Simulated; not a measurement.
A vibration from a frozen displacement in TiSi

The calculation used an electronic-structure code, DFT PBE, scalar-relativistic, plane waves, PAW. Settings: plane waves to 420 eV, k-mesh 18×18×12 (Γ-centred), Gaussian smearing 0.15 eV. No spin polarisation. Energies are free energies at this smearing, counted from the undisturbed cell; pressure is positive in compression.

The starting cell (as given, not relaxed at this level; it stands at 0.1 GPa, and it needn't be the usual structure):

```yaml
crystal:
  lattice:
    - [1.81618, -2.11762, 0.00000]
    - [1.81618, 2.11762, 0.00000]
    - [0.00000, 0.00000, 3.80393]
  atoms:
    - { symbol: Ti, position: [0.50000, 0.50000, 0.00000] }
    - { symbol: Si, position: [0.00000, 0.00000, 0.50000] }
```

Every Si atom is moved by x along the Cartesian unit vector (0.577, 0.577, 0.577); the cell and all other atoms stay fixed. The cell's volume is 29.26 Å³; the moved atoms weigh 28.085 u together and the others 47.867 u. Some rows repeat others by symmetry and weren't run.

| x (Å) | ΔE (meV/cell) | total force on the moved atoms along the move (eV/Å) | pressure (GPa) |
| --- | --- | --- | --- |
| -0.3000 | 242.82 | 1.7340 | 4.3872 |
| -0.2625 | 182.79 | 1.4708 | 3.3571 |
| -0.2250 | 132.28 | 1.2256 | 2.4721 |
| -0.1875 | 90.67 | 0.9963 | 1.7290 |
| -0.1500 | 57.39 | 0.7803 | 1.1253 |
| -0.1125 | 32.00 | 0.5753 | 0.6590 |
| -0.0750 | 14.14 | 0.3789 | 0.3278 |
| -0.0375 | 3.52 | 0.1879 | 0.1293 |
| 0.0000 | 0.00 | 0.0000 | 0.0629 |
| 0.0375 | 3.52 | -0.1879 | 0.1293 |
| 0.0750 | 14.14 | -0.3789 | 0.3278 |
| 0.1125 | 32.00 | -0.5753 | 0.6590 |
| 0.1500 | 57.39 | -0.7803 | 1.1253 |
| 0.1875 | 90.67 | -0.9963 | 1.7290 |
| 0.2250 | 132.28 | -1.2256 | 2.4721 |
| 0.2625 | 182.79 | -1.4708 | 3.3571 |
| 0.3000 | 242.82 | -1.7340 | 4.3872 |

Q: What frequency belongs to this motion?

A: The force constant is k = −dF/dx = 5.011 eV/Å², from the parabola through x = -0.0375, 0 and 0.0375. In every cell the moved atoms swing against the rest, so the mass is μ = m₁m₂/(m₁ + m₂) = 17.700 u, and ν̃ = 521.5 cm⁻¹ × √(|k|/μ) = 277 cm⁻¹. The pattern needn't be a normal mode: ν̃² is then a weighted mean of the squared nonzero frequencies at the zone centre of this cell, so it lies between the lowest and the highest of them.

Q: How far does the harmonic law reach?

A: At x = -0.300 Å, kx²/2 = 225.51 meV against the computed 242.82 meV (+7.7 %): the well is still close to harmonic there.

Q: The pressure changes with x². What does that say about the frequency under compression?

A: With E = k(V)x²/2, k ∝ V^(−2γ) and x scaling with the cell as V^(1/3), P − P0 = −∂E/∂V = (2γ − 2/3) ΔE/V. At x = 0.0750 Å, V(P − P0) = 29.26 × 0.26482 / 160.2 eV = 48.36 meV and ΔE = 14.14 meV, so γ = 1/3 + V(P − P0)/(2ΔE) = 2.04. This is the Grüneisen parameter of the motion under uniform scaling of the cell: shrinking the cell evenly by 1 % in volume raises the frequency by about 2.04 %.

In a metal these slopes depend on the k mesh and the smearing.

Cost: 9 runs of about 9.9 core-minutes in all, on Arm Neoverse V1 (shared hosts).

The well has a single minimum along this line and stiffens steadily with amplitude. Each Si atom sits at an inversion centre, so the force at the origin vanishes by symmetry and the odd terms in the energy cancel. What remains is a positive even anharmonicity, probably because the repulsion from the Ti neighbours being approached grows faster than the pull from those left behind weakens. The same steepening of the Ti–Si interaction at short range would explain why uniform compression hardens the motion, with a Grüneisen parameter of 2.04. The restoring force itself plausibly reflects Ti 3d–Si 3p bonding together with metallic cohesion.

The orthorhombic site symmetry separates the zone-centre optical modes along the three Cartesian axes, and the chosen direction weights them equally. The 277 cm⁻¹ is therefore their root-mean-square frequency rather than a line to be sought in a spectrum. A soft or even unstable mode along one axis could still be hidden behind stiffer ones along the others.
